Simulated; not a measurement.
AlIr under changes of volume

One of the cells (13.427 Å³/atom); the others are scaled copies at fixed shape and fractional positions:

```
CELL_PARAMETERS angstrom
2.99455 0.00000 0.00000
0.00000 2.99455 0.00000
0.00000 0.00000 2.99455
ATOMIC_POSITIONS crystal
Ir 0.50000 0.50000 0.50000
Al 0.00000 0.00000 0.00000
```

The cell comes from a database or a generator and needn't be the stable form of this composition.

| Property | Result |
| --- | --- |
| Program | unnamed code |
| Functional | PBE |
| Potentials or basis | all-electron LAPW, scalar-relativistic |
| Cutoff | 268 eV (chosen from the basis error) |
| Basis error allowed | 0.0005 eV/atom |
| k mesh | 9 × 9 × 9 |
| Occupations | fermi-dirac, width 0.05 eV |
| Spin | no spin polarisation |

```tsv
volume (Å³/atom)	energy over the lowest point (meV/atom)	pressure (GPa)
12.621	?	?
12.890	38.21	16.1
13.158	16.42	10.2
13.427	4.01	4.9
13.695	0.00	0.1
13.964	3.52	-4.1
14.232	13.78	-7.9
```

Q: What does the run at 12.621 Å³/atom give?

A: Energy over the lowest point 70.48 meV/atom; pressure 22.7 GPa.

Worked out: A Birch-Murnaghan fit of order 3 (a polynomial in V^(-2/3)) to the other rows has its minimum at 13.70 Å³/atom with B0 = V·E''(V) = 229 GPa and B' = 4.6. It gives 70.59 meV/atom at 12.621 Å³/atom, against the run's 70.48, and -dE/dV = 22.7 GPa, against 22.7.

Energies are extrapolated to zero smearing.

Time and hardware: 7 timed runs behind this (PBE single point; inputs of 2 atoms) took 5.4 to 6.9 s of wall time each (median 6.1 s), on one thread of Intel Xeon 6975P-C (Granite Rapids). Launch command: `dft run input.yaml --threads 1 --pin off --max-ram 3072MiB --backend cpu --events-out ev --progress --plain --runs-dir out`. The hosts were shared, and the program was a development build.
